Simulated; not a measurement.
**NiCl2 (R-3m): majority and minority states**

The geometry is a structure as deposited in COD (the entry's cell lengths or inner coordinates differ somewhat from later room-temperature determinations), held fixed and not relaxed.

Settings: PBE, 11×11×11 k mesh, Fermi–Dirac smearing of 0.08 eV. LAPW is all-electron LAPW. Site moments are integrated in spheres about the atoms.

The run was typed so:

```yaml
crystal:
  lattice:
    - [1.7715, 1.0227760019, 5.7783333333]
    - [-1.7715, 1.0227760019, 5.7783333333]
    - [0.0, -2.0455520037, 5.7783333333]
  atoms:
    - { symbol: Ni, position: [0.0, 0.0, 0.0], spin: 1.5 }
    - { symbol: Cl, position: [0.25, 0.25, 0.25], spin: 0.2 }
    - { symbol: Cl, position: [0.75, 0.75, 0.75], spin: 0.2 }
magnetization:
  spin_polarized: true
kpoints:
  mp_grid: { grid: [11, 11, 11] }
scf:
  occupations: { method: fermi_dirac, width: 0.08 }
  lower_state_search: "off"
hamiltonian:
  xc: pbe
  pseudopotentials: { kind: all_electron, lapw: { basis_error: 0.001 } }
output:
  forces: true
  stress: true
  eigenvalues: false
  populations: true
  dos: { projected: true, de: 0.1, e_range: [-8, 5] }
```

Command: `dft run input.yaml --threads 2 --pin off --max-ram 6144MiB --backend cpu --events-out ev --progress --plain --runs-dir out`

Task: Give the density of states by spin, smoothed by a Gaussian of 0.15 eV.

Result: 
| E − E_F (eV) | majority (states/eV/cell) | minority (states/eV/cell) |
| --- | --- | --- |
| -7.00 | 0.00 | 0.00 |
| -6.75 | 0.00 | 0.00 |
| -6.50 | 0.00 | 0.00 |
| -6.25 | 0.00 | 0.00 |
| -6.00 | 0.00 | 0.00 |
| -5.75 | 0.00 | 0.00 |
| -5.50 | 0.09 | 0.00 |
| -5.25 | 0.56 | 0.12 |
| -5.00 | 1.37 | 0.64 |
| -4.75 | 1.93 | 1.37 |
| -4.50 | 2.19 | 1.66 |
| -4.25 | 2.34 | 1.63 |
| -4.00 | 3.71 | 1.26 |
| -3.75 | 2.36 | 0.92 |
| -3.50 | 1.63 | 1.24 |
| -3.25 | 1.58 | 1.76 |
| -3.00 | 1.92 | 2.81 |
| -2.75 | 1.93 | 3.89 |
| -2.50 | 1.42 | 2.93 |
| -2.25 | 1.56 | 1.84 |
| -2.00 | 3.58 | 1.12 |
| -1.75 | 4.75 | 0.59 |
| -1.50 | 3.08 | 0.39 |
| -1.25 | 2.05 | 2.24 |
| -1.00 | 3.05 | 5.22 |
| -0.75 | 2.47 | 3.93 |
| -0.50 | 0.42 | 0.44 |
| -0.25 | 0.01 | 0.01 |
| 0.00 | 0.00 | 0.00 |
| 0.25 | 0.00 | 0.02 |
| 0.50 | 0.00 | 0.76 |
| 0.75 | 0.00 | 3.60 |
| 1.00 | 0.00 | 3.18 |
| 1.25 | 0.00 | 0.43 |
| 1.50 | 0.00 | 0.01 |
| 1.75 | 0.00 | 0.00 |
| 2.00 | 0.00 | 0.00 |
| 2.25 | 0.00 | 0.00 |
| 2.50 | 0.00 | 0.00 |
| 2.75 | 0.00 | 0.00 |
| 3.00 | 0.00 | 0.00 |
| 3.25 | 0.00 | 0.00 |
| 3.50 | 0.00 | 0.00 |
| 3.75 | 0.01 | 0.00 |
| 4.00 | 0.04 | 0.01 |
| 4.25 | 0.15 | 0.04 |
| 4.50 | 0.35 | 0.13 |
Site moments (μB): Ni1 1.51, Cl2 0.21, Cl3 0.21. Cell moment 2.00 μB.

Löwdin populations of d and f shells (filled inner shells left out):

| shell | up | down |
| --- | --- | --- |
| Ni1 3d | 4.99 | 3.50 |

The runs typed with the search for lower states off end where their start leads. These are results for the start and cell typed. The real compound can order otherwise, in a larger cell, or not at all, since semilocal functionals at zero temperature often overstate magnetism.

The run behind this (3 atoms in its input) took 83 s of wall time on 2 threads of Arm Neoverse V1, with a peak memory of 1 GiB. The host was shared, and the program was a development build.
